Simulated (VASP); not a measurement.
# ZnSe: energy and pressure at two fixed cells

ZnSe, R3m (no. 160), 2 atoms in the cell. SCAN; PAW potentials Se, Zn (PBE set).

The cell is changed on purpose: last atom moved by 0.05 Å along a1+a2+a3.

Second cell: the displaced cell, volume scaled by 1.03.

## Input

INCAR:
```
SYSTEM = ZnSe
PREC     = Accurate       ! precision mode
ENCUT    = 900            ! plane-wave cutoff, eV
EDIFF    = 1E-8           ! SCF threshold, eV
ISMEAR   = 0              ! smearing method
SIGMA    = 0.02           ! smearing width, eV
LREAL    = .False.        ! projectors in reciprocal space
LASPH    = .True.         ! aspherical terms in the spheres
GGA_COMPAT= .False.      
ALGO     = Normal         ! electronic algorithm
NELM     = 150            ! most SCF steps
ISIF     = 2              ! what is computed and relaxed
LWAVE    = .False.        ! write WAVECAR
LCHARG   = .False.        ! write CHGCAR
METAGGA  = SCAN           ! meta-GGA
LMIXTAU  = .True.       
NBANDS   = 16             ! bands
KPAR     = 4            
ADDGRID  = .True.       
LMAXTAU  = 8             
```

KPOINTS:
```
Automatic mesh
0
Gamma
  10 10 10
  0 0 0
```

POSCAR.step1:
```
ZnSe
1.0
    0.0000000000      2.8618592506      2.8618592506
    2.8618592506      0.0000000000      2.8618592506
    2.8618592506      2.8618592506      0.0000000000
Se Zn
1 1
Direct
    0.7500000000      0.7500000000      0.7500000000
    0.0050934300      0.0050934300      0.0050934300
```

POSCAR.step2:
```
ZnSe
1.0
    0.0000000000      2.8338000000      2.8338000000
    2.8338000000      0.0000000000      2.8338000000
    2.8338000000      2.8338000000      0.0000000000
Se Zn
1 1
Direct
    0.7500000000      0.7500000000      0.7500000000
    0.0050934300      0.0050934300      0.0050934300
```

Commands (each step's output is kept before the next begins):
```
cat potpaw_PBE.64/Se/POTCAR potpaw_PBE.64/Zn/POTCAR > POTCAR
cp POSCAR.step1 POSCAR
mpirun -np 4 vasp_std > vasp.out
rm WAVECAR CHG
cp POSCAR.step2 POSCAR
mpirun -np 4 vasp_std > vasp.out
```

## Result

- Energy of the cell in POSCAR.step1 less that of the cell in POSCAR.step2 (eV/atom): 0.0066
- Pressure on the cell in POSCAR.step2 (GPa): -0.6
- Gap of the cell in POSCAR.step2 on the mesh (eV): 1.70

POSCAR.step1 is the displaced cell, volume scaled by 1.03; POSCAR.step2 is the given cell with its last atom moved by 0.05 A along a1+a2+a3, and the other values belong to it.

Limits: One atom is displaced by 0.05 Å on purpose; pressure, forces and gap belong to that cell (POSCAR.step2), and the energy difference is that of POSCAR.step1 less this one; the gap is that of the mesh's own k points, so odd and even meshes can disagree.

VASP 6.6.1 took 474 s on 4 cores (Intel Xeon Platinum 8259CL @ 2.50GHz (Skylake/Cascade Lake)), a shared host.
